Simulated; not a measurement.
**Ta2O5: structures and electrostatics**

Level of theory: DFT r2SCAN, scalar-relativistic, plane waves, PAW. All cells share a 500 eV cutoff and Γ-centred k meshes spaced at most 0.3 Å⁻¹ (0.19 for metals, 2π included).

These are static lattice energies at zero pressure. Larger cells and other orderings weren't all tried, so the list isn't exhaustive. Spin–orbit coupling is left out.  Against the elements the lowest lies at -3.09 eV/atom.

3 of the 4 relaxed structures, chosen for unlike contacts. Contacts of a pair count up to 1.25 times its shortest distance.

| cell | type or group | contacts | shortest Ta–O (Å) | V (Å³/atom) | gap on mesh (eV) |
| --- | --- | --- | --- | --- | --- |
| A | I4/mmm | Ta: 5 Ta + 5 O; O: 2 Ta | 1.88 | 18.78 | 2.15 |
| B | C2/c | Ta: 8 Ta + 6 O; O: 2.4 Ta | 1.84 | 11.98 | 3.69 |
| C | Pmmn | Ta: 7 Ta + 6 O; O: 2.4 Ta | 1.86 | 13.81 | 2.87 |

Ewald sums with the formal charges Ta +5, O -2 on these cells give, over the lowest: C 0.00, A 0.09, B 0.33 eV/atom.

Problem. Does density functional theory give the same order, and if not, why?

Solution. It gives B (C2/c) 0, C (Pmmn) 14, A (I4/mmm) 177 meV/atom. Electrostatics alone would pick C (Pmmn); the model leaves out short-range repulsion and covalency, which must decide here.

Time and hardware: 7 of the runs behind this took 8.1 s to 8.2 min of wall time each (median 41 s), on 1 to 2 threads of various AMD EPYC, Arm Neoverse and Intel Xeon processors (where recorded). Some hosts were shared, so the times are rough. The program was a development build.
